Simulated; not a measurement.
TaS2:

```
CELL_PARAMETERS angstrom
3.33852 0.00000 0.00000
-1.66926 2.89124 0.00000
0.00000 0.00000 12.55107
ATOMIC_POSITIONS crystal
Ta 0.00000 0.00000 0.75000
Ta 0.00000 0.00000 0.25000
S 0.33333 0.66667 0.37347
S 0.66667 0.33333 0.87347
S 0.66667 0.33333 0.62653
S 0.33333 0.66667 0.12653
```

The cell is a database's computed one.

Base run:

```yaml
Program: an electronic-structure code
Functional: LDA
Potentials_or_basis: built-in PAW
Cutoff: "420 eV (not typed: the program's choice for these potentials)"
k_mesh: 9 × 9 × 3
Occupations: fermi-dirac, width 0.05 eV
Spin: no spin polarisation
```

Its results: band gap on the k mesh none (metal or under the smearing width); pressure -5.5 GPa; largest force 0.271 eV/Å.

**Question.** The run is repeated on the same cell with these changes: functional from LDA to PBE; potentials or basis from built-in PAW to PseudoDojo standard (PBE files); cutoff from 420 eV (not typed: the program's choice for these potentials) to 789 eV. What comes out?

**Answer.** Band gap on the k mesh none (metal or under the smearing width); pressure 1.4 GPa; largest force 0.192 eV/Å.

Caveats: spin-orbit coupling is left out, which moves the levels of the heavy elements; the PAW data sets come from PBE, with cores solved anew for the run's functional, which leaves a small shift of forces and pressure (some runs); this functional lacks dispersion, which binds the layers, so the pressure and a relaxed spacing across them are unreliable (some runs).

Wall-clock times with 6 atoms in the input: LDA band structure, 14 s; PBE band structure, 44 s. They ran on 2 threads of Arm Neoverse V1. Launch command: `dft run input.yaml --threads 2 --pin off --max-ram 5120MiB --backend cpu --events-out ev --progress --plain --runs-dir out`. The times give a sense of scale, and aren't a controlled comparison. The hosts were shared with other jobs. The program was a development build.
